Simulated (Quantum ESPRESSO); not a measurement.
# YbSi2 under changes of volume

One of the cells (16.823 Å³/atom); the others are scaled copies at fixed shape and fractional positions:

```xyz
3
Lattice="3.7710 0.0000 0.0000 -1.8855 3.2658 0.0000 0.0000 0.0000 4.0980" Properties=species:S:1:pos:R:3 pbc="T T T"
Yb    0.0000    0.0000    0.0000
Si    1.8855    1.0886    2.0490
Si    0.0000    2.1772    2.0490
```

- Program: Quantum ESPRESSO 7.5
- Functional: PBEsol
- Potentials or basis: SSSP 1.3 efficiency PBE
- Cutoff: 748 eV
- Density cutoff: 5987 eV
- k mesh: 8 × 8 × 7
- Occupations: fermi-dirac, width 0.05 eV
- Spin: collinear spin, ferromagnetic start
- Starting moments: [1.0, 0.0, 0.0] μB

| volume (Å³/atom) | energy over the lowest point (meV/atom) | pressure (GPa) |
| --- | --- | --- |
| 15.813 | 144.78 | 20.7 |
| 16.150 | 104.93 | 17.2 |
| 16.486 | 72.22 | 13.9 |
| 16.823 | 45.96 | 11.1 |
| 17.159 | 25.52 | 8.4 |
| 17.496 | ? | ? |
| 17.832 | 0.00 | 4.0 |

Question: What does the run at 17.496 Å³/atom give?

Answer: Energy over the lowest point 10.38 meV/atom; pressure 5.9 GPa.

Worked out: A Birch-Murnaghan fit of order 3 (a polynomial in V^(-2/3)) to the other rows has no minimum within the range. It gives 10.35 meV/atom at 17.496 Å³/atom, against the run's 10.38, and -dE/dV = 6.0 GPa, against 5.9.

Energies are extrapolated to zero smearing.

Caveats: the potentials were made for another functional, which shifts forces and pressure; without U or exact exchange the f levels are misplaced, which can shift volumes.

Run times: 7 timed runs behind this (PBEsol single point; inputs of 3 atoms) took 1.8 to 2 min of wall time each (median 1.9 min), on 2 MPI ranks of Arm Neoverse V1. Launch command: `OMP_NUM_THREADS=1 mpirun -n 2 pw.x -nk 2 -in pw.in > pw.out`. The hosts were shared, so the times are rough.
